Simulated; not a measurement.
Energy, volume and coordination in InGaTe2

All numbers below come from DFT PBE, scalar-relativistic, plane waves, PAW. Settings: cutoff 420 eV, Γ-centred meshes spaced at most about 0.3 Å⁻¹, and about 0.25 Å⁻¹ or finer for metals (2π included), Gaussian smearing. No spin polarisation.

All energies are static (0 K, no zero-point motion). Rows are sorted by volume; energies count from the lowest form computed. Coordination counts Te atoms around Ga and In (those within 1.25 times the shortest such distance or 1.15 times the sum of covalent radii, 1.27 where that leaves under three; the shortest distance is added where it exceeds 1.18 times the sum of covalent radii).

```csv
row,form,source,atoms,coordination,V (Å³/atom),gap on mesh (eV),ΔE (meV/atom)
1,P4/mmm,invented,4,"In 6, Ga 6",28.7,0,?
2,I4/mmm,invented,4,"In 4, Ga 4 from 3.1 Å",29.5,0,197
3,P4/mmm,invented,4,"In 2, Ga 2 from 3.1 Å",30.3,0,356
4,I4/mcm,Materials Project,8,"In 8 from 3.6 Å, Ga 4",31.3,0,0
5,P6/mmm,invented,4,"In 12 from 4.2 Å, Ga 6 from 3.2 Å",35.1,0,504
6,P-6m2,invented,4,"In 6, Ga 2",38.0,0,392
```

The cell of row 1:

```xyz
4
Lattice="4.3439 0.0000 0.0000 0.0000 4.3439 0.0000 0.0000 0.0000 6.0880" Properties=species:S:1:pos:R:3 pbc="T T T"
In    0.0000    0.0000    0.0000
Ga    2.1719    2.1719    3.0440
Te    2.1719    2.1719    0.0000
Te    0.0000    0.0000    3.0440
```

Task: Estimate the missing energy, and say where the row ranks.

Result: 59 meV/atom, which puts it above row 4 and below row 2. Counting Te atoms around Ga and In, row 1 has In 6, Ga 6 and the lowest form (row 4) has In 8 from 3.6 Å, Ga 4.

Materials Project cells can be hypothetical, and an observed structure of this formula, if there is one, may be missing.

These runs have no spin–orbit coupling, which can matter for Te. Cells relaxed within their symmetry can be saddle points. Some structure types and database cells were kept out of the candidates from the start, so a known form may be missing.
